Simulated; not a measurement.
**VI$_{2}$: what changed settings do**

The reference input for the program (plane-wave DFT with PAW):

```yaml
crystal:
  lattice:
    - [4.116368139, 0.0, 0.0]
    - [-2.0581840695, 3.5648793797, 0.0]
    - [0.0, 0.0, 7.1192352701]
  atoms:
    - { symbol: V, position: [0.0, 0.0, 0.0], spin: 2.0 }
    - { symbol: I, position: [0.66666667, 0.33333333, 0.7768433] }
    - { symbol: I, position: [0.33333333, 0.66666667, 0.2231567] }
basis:
  ecutwfc: 420
kpoints:
  mp_grid: { grid: [6, 6, 2] }
hamiltonian:
  xc: pbe
scf:
  occupations: { method: gaussian, width: 0.1 }
  lower_state_search: "off"
output:
  forces: true
  stress: true
  eigenvalues: true
  populations: true
magnetization:
  spin_polarized: true
```

Command:

```bash
dft run input.yaml --threads 1 --pin off --max-ram 1331MiB --backend cpu --events-out ev --progress --plain --runs-dir out
```

The run converges in 11 SCF iterations on 14 irreducible k-points: pressure -0.28 GPa, largest force 0.142 eV/Å, gap on the sampled k-points 1.17 eV, cell moment 3.00 μB.

Settings here are deliberately varied, not converged. Each trial's input is given as a difference from the reference's; energies are extrapolated to zero smearing where there is one, and pressure is positive in compression.

Trial 1:

```diff
 crystal:
   atoms:
-    - { symbol: V, position: [0.0, 0.0, 0.0], spin: 2.0 }
+    - { symbol: V, position: [0.0, 0.0, 0.0], spin: 2.93 }
 basis:
-  ecutwfc: 420
+  ecutwfc: "27 Ry"
 kpoints:
-  mp_grid: { grid: [6, 6, 2] }
+  mp_grid: { grid: [3, 3, 1], shift: [0.5, 0.5, 0] }
 hamiltonian:
-  xc: pbe
+  xc: pw92
+  hubbard: { sites: [{ species: V, l: d, u_eff: 3.3 }] }
 scf:
-  occupations: { method: gaussian, width: 0.1 }
+  occupations: { method: tetrahedron_uncorrected }
```

The run converges in 11 SCF iterations on 4 irreducible k-points: pressure -2.08 GPa, largest force 0.116 eV/Å, gap on the sampled k-points 2.79 eV, cell moment 3.00 μB. It warns that the printed bands weren't solved further after the SCF; that the cutoff lies under the recommended one, 420 eV for these potentials; that the mesh lowers the symmetry. Under a U the state reached may not be the lowest.

Cost: of two timed runs behind this (inputs of 3 atoms), the shorter took 5.6 s of wall time and the longer 13 s, on one thread (processor not recorded). Of these: PBE single point, 13 s. The program was a development build.
